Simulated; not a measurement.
**YTe, vacancy hop by nudged elastic band**

Input:

```yaml
crystal:
  lattice:
    - [0.0, 6.048464, 6.048464]
    - [6.048464, 0.0, 6.048464]
    - [6.048464, 6.048464, 0.0]
  atoms:
    - { symbol: "Y", position: [0.00178079, -0.00218899, 0.00098184] }
    - { symbol: Te, position: [0.25010416, 0.2490342, 0.25197486] }
    - { symbol: "Y", position: [0.00164791, 0.00224609, 0.49663519] }
    - { symbol: Te, position: [0.24821425, 0.25298376, 0.75419428] }
    - { symbol: "Y", position: [0.00204242, 0.49753579, -0.0011072] }
    - { symbol: Te, position: [0.25347119, 0.75243889, 0.24610709] }
    - { symbol: "Y", position: [-0.00176256, 0.50045293, 0.50158065] }
    - { symbol: Te, position: [0.25067227, 0.74993479, 0.75349411] }
    - { symbol: Te, position: [0.7504839, 0.25257999, 0.24717424] }
    - { symbol: "Y", position: [0.49604839, 0.00597709, 0.49688738] }
    - { symbol: Te, position: [0.75472466, 0.24615468, 0.74631965] }
    - { symbol: "Y", position: [0.49734622, 0.50462824, -0.00138772] }
    - { symbol: Te, position: [0.7498607, 0.7511263, 0.24763113] }
    - { symbol: "Y", position: [0.50328164, 0.49881984, 0.50158457] }
    - { symbol: Te, position: [0.74605044, 0.7524815, 0.74954504] }
kpoints:
  mp_grid: { grid: [2, 2, 2] }
magnetization:
  spin_polarized: false
scf:
  occupations: { method: cold, width: 0.15 }
hamiltonian:
  pseudopotentials: { kind: paw }
  xc: pbe
basis:
  ecutwfc: 420
neb:
  images: 5
  relax_end_points: true
  climbing: true
  f_tol: 0.05
  max_iterations: 40
  order_check: false
  final_atoms:
    - { symbol: "Y", position: [0.00178079, -0.00218899, 0.00098184] }
    - { symbol: Te, position: [0.25010416, 0.2490342, 0.25197486] }
    - { symbol: "Y", position: [0.00164791, 0.00224609, 0.49663519] }
    - { symbol: Te, position: [0.24821425, 0.25298376, 0.75419428] }
    - { symbol: "Y", position: [0.00204242, 0.49753579, -0.0011072] }
    - { symbol: Te, position: [0.25347119, 0.75243889, 0.24610709] }
    - { symbol: "Y", position: [-0.00176256, 0.50045293, 0.50158065] }
    - { symbol: Te, position: [0.25067227, 0.74993479, 0.75349411] }
    - { symbol: Te, position: [0.7504839, 0.25257999, 0.24717424] }
    - { symbol: "Y", position: [0.50253998, 0.00321625, -0.00160659] }
    - { symbol: Te, position: [0.75472466, 0.24615468, 0.74631965] }
    - { symbol: "Y", position: [0.49734622, 0.50462824, -0.00138772] }
    - { symbol: Te, position: [0.7498607, 0.7511263, 0.24763113] }
    - { symbol: "Y", position: [0.50328164, 0.49881984, 0.50158457] }
    - { symbol: Te, position: [0.74605044, 0.7524815, 0.74954504] }
```

The command:

```bash
dft run input.yaml --threads 4 --pin off --max-ram 8192MiB --backend cpu --events-out ev --progress --plain --runs-dir out
```

Origin of the cell: a database entry, scaled a little.

The cell is 2×2×2 cells of YTe with one Y taken out; atom 10 (Y) hops into the empty site, 4.25 Å away before the end points are relaxed. All atoms were shaken by about 0.02 Å first.

Output (shortened):

```
SCF iter   1: F=—  HF=-82800.765742 eV  Δρ=1.98e-3  dr2=6.95e-2
SCF iter   2: F=—  HF=-82800.756102 eV  S|Δr|=    0.00e0  Δρ=9.44e-4  dr2=1.69e-2  defer=6
SCF iter   3: F=—  HF=-82800.754811 eV  S|Δr|=    0.00e0  Δρ=5.51e-4  dr2=3.66e-3  defer=6
[… 2 lines left out …]
SCF iter   6: F=—  HF=-82800.754229 eV  S|Δr|=    0.00e0  Δρ=2.57e-5  dr2=4.55e-6  defer=7
SCF iter   7: F=—  HF=-82800.754229 eV  S|Δr|=    0.00e0  Δρ=7.38e-6  dr2=4.29e-7  defer=7
SCF iter   8: F=-82800.754229 eV  HF=-82800.754229 eV  S|Δr|=    0.00e0  Δρ=3.01e-6  dr2=8.21e-8
NEB iter   1: max|band force component| = 1.602e1 eV/Å  barrier→ = 14.4297 eV  barrier← = 14.4296 eV  Δτ_max = 0.2000 Å  (65 SCF iters)
NEB iter   2: max|band force component| = 8.688e0 eV/Å  barrier→ = 7.4212 eV  barrier← = 7.4212 eV  Δτ_max = 0.1960 Å  (48 SCF iters)
NEB iter   3: max|band force component| = 3.904e0 eV/Å  barrier→ = 3.8406 eV  barrier← = 3.8405 eV  Δτ_max = 0.1988 Å  (47 SCF iters)
NEB iter   4: max|band force component| = 1.245e0 eV/Å  barrier→ = 2.6666 eV  barrier← = 2.6666 eV  Δτ_max = 0.1723 Å  (44 SCF iters)
NEB iter   5: max|band force component| = 3.913e-1 eV/Å  barrier→ = 2.5015 eV  barrier← = 2.5015 eV  CI = image 3  Δτ_max = 0.1054 Å  (48 SCF iters)
NEB iter   6: max|band force component| = 1.712e-1 eV/Å  barrier→ = 2.4349 eV  barrier← = 2.4349 eV  CI = image 3  Δτ_max = 0.0296 Å  (40 SCF iters)
NEB iter   7: max|band force component| = 7.220e-2 eV/Å  barrier→ = 2.4289 eV  barrier← = 2.4289 eV  CI = image 3  Δτ_max = 0.0216 Å  (35 SCF iters)
NEB iter   8: max|band force component| = 4.186e-2 eV/Å  barrier→ = 2.4262 eV  barrier← = 2.4262 eV  CI = image 3  Δτ_max = 0.0255 Å  (34 SCF iters)
NEB iter   9: max|band force component| = 5.506e-2 eV/Å  barrier→ = 2.4248 eV  barrier← = 2.4247 eV  CI = image 3  Δτ_max = 0.0248 Å  (7 SCF iters)
NEB iter  10: max|band force component| = 2.751e-2 eV/Å  barrier→ = 2.4242 eV  barrier← = 2.4241 eV  CI = image 3  Δτ_max = 0.0000 Å  (35 SCF iters)
--- NEB band (7 images, 10 band iterations, 403 SCF iterations, 113 more in tests of the images' electronic states and relaxations of end points) ---
  forward barrier  = 2.424163 eV
  backward barrier = 2.424126 eV
  lagrangian_above_aufbau_ev (what the smearing adds, to first order; not taken off the barriers): saddle image -0.011399 eV, end points +0.011478 and +0.011665 eV
  climbing image's point = of an order that was not read
  energies are F+E_penalty+E_count in eV, relative to image 0
  image     s (Å)  Δ vs image 0  max|band force component| (eV/Å)
      0    0.0000      0.000000                                 —
      1    0.9243      0.357923                          2.751e-2
      2    1.8487      1.603826                          2.530e-2
  *   3    2.7728      2.424163                          1.861e-2
      4    3.6752      1.636823                          2.145e-2
      5    4.5777      0.399966                          1.066e-2
      6    5.4801      0.000036                                 —
```

The converged band:

```tsv
image	path over all atoms (Å)	ΔF (eV)	Y x	y	z (Å)
0	0.00	0.000	3.03	6.05	2.93
1	0.92	0.358	2.69	5.71	3.17
2	1.85	1.604	2.12	5.15	3.27
3	2.77	2.424	1.51	4.54	3.51
4	3.68	1.637	0.92	3.94	3.27
5	4.58	0.400	0.36	3.38	3.17
6	5.48	0.000	0.00	3.02	3.13
```

Relaxed start, forces in eV/Å:

```xyz
15
Lattice="0.000 6.048 6.048 6.048 0.000 6.048 6.048 6.048 0.000" Properties=species:S:1:pos:R:3:forces:R:3 pbc="T T T" image=0
Y    -0.095   -0.001    0.007    0.000    0.000    0.000
Te    2.925    3.022    3.032    0.003    0.000    0.000
Y     3.027    3.119    0.008    0.000    0.000    0.000
Te    6.051    6.147    3.032   -0.001   -0.001    0.000
Y     3.027   -0.002    3.128    0.000    0.000    0.000
Te    6.051    3.023    6.156    0.000    0.000   -0.001
Y     6.049    3.023    3.032    0.002   -0.001    0.000
Te    9.075    6.046    6.055    0.000    0.000    0.000
Te    3.026    6.046    6.055   -0.001    0.000    0.000
Y     3.028    6.046    2.934   -0.001    0.001    0.002
Te    6.052    9.071    5.957   -0.001    0.000    0.000
Y     3.028    2.925    6.056   -0.002    0.001    0.000
Te    6.051    5.948    9.080    0.000    0.000    0.000
Y     6.147    6.047    6.056    0.000    0.000    0.001
Te    9.173    9.070    9.080    0.002    0.001    0.000
```

Highest image (3), forces in eV/Å:

```xyz
15
Lattice="0.000 6.048 6.048 6.048 0.000 6.048 6.048 6.048 0.000" Properties=species:S:1:pos:R:3:forces:R:3 pbc="T T T" image=3
Y    -0.139    0.141    0.021    0.000    0.003    0.001
Te    3.405    2.646    2.899    0.002   -0.006    0.009
Y     3.077    2.975   -0.110    0.002   -0.003    0.010
Te    5.823    6.274    2.997    0.000    0.003    0.002
Y     2.747   -0.276    3.048    0.002   -0.001    0.000
Te    6.149    3.119    6.252   -0.009    0.004   -0.004
Y     6.326    3.302    3.053    0.004    0.002   -0.016
Te    8.981    5.951    6.250   -0.008    0.006   -0.007
Te    2.913    5.932    5.879   -0.001   -0.001    0.005
Y     1.512    4.538    3.508    0.008   -0.003   -0.004
Te    6.167    9.187    5.877   -0.002   -0.003    0.018
Y     3.170    2.880    6.072   -0.004    0.007   -0.014
Te    5.668    6.430    8.946    0.002   -0.006   -0.001
Y     6.004    6.096    5.937   -0.005    0.004    0.010
Te    9.298    8.848    9.048    0.007   -0.004   -0.010
```

Relaxed end, forces in eV/Å:

```xyz
15
Lattice="0.000 6.048 6.048 6.048 0.000 6.048 6.048 6.048 0.000" Properties=species:S:1:pos:R:3:forces:R:3 pbc="T T T" image=6
Y     0.001   -0.094    0.007    0.004    0.005    0.004
Te    3.026    3.125    3.033   -0.001    0.003   -0.001
Y     3.123    3.025    0.009   -0.005    0.001    0.000
Te    5.953    6.049    3.032   -0.006   -0.001   -0.001
Y     3.027    0.003    3.034    0.002   -0.001    0.000
Te    6.050    3.027    6.058   -0.001   -0.001   -0.001
Y     6.049    3.024    2.937    0.003    0.003    0.005
Te    9.074    6.049    6.157   -0.001   -0.002    0.002
Te    3.026    6.049    5.960    0.000   -0.001   -0.005
Y     0.002    3.025    3.131    0.000    0.001   -0.006
Te    6.050    9.075    6.058    0.001   -0.001    0.000
Y     2.929    3.023    6.056    0.006    0.006    0.004
Te    6.150    6.049    9.081    0.002   -0.001   -0.002
Y     6.051    6.148    6.056   -0.002   -0.005    0.001
Te    9.074    8.977    9.081    0.000   -0.005   -0.001
```

Barrier of this path: 2.42 eV forwards, 2.42 eV backwards, after 10 band iterations.

Caveats: no moments, though an odd count or open d shells may carry them; no spin-orbit coupling, though heavy elements are present; the k mesh is coarse if the cell is a metal; a small cell with a neutral vacancy and no spin, whose shape can make like sites unlike; the cell is held at a rescaled volume, and strain moves barriers; the hop was drawn among near neighbours and need not be the easiest path; few images and a loose tolerance, and neither the top nor the ends were tested for their order.

The run took 4.5 min on 4 threads of Intel(R) Xeon(R) 6975P-C (Granite Rapids), with other jobs on the host, peak memory 2.9 GiB, from the program's own first density.
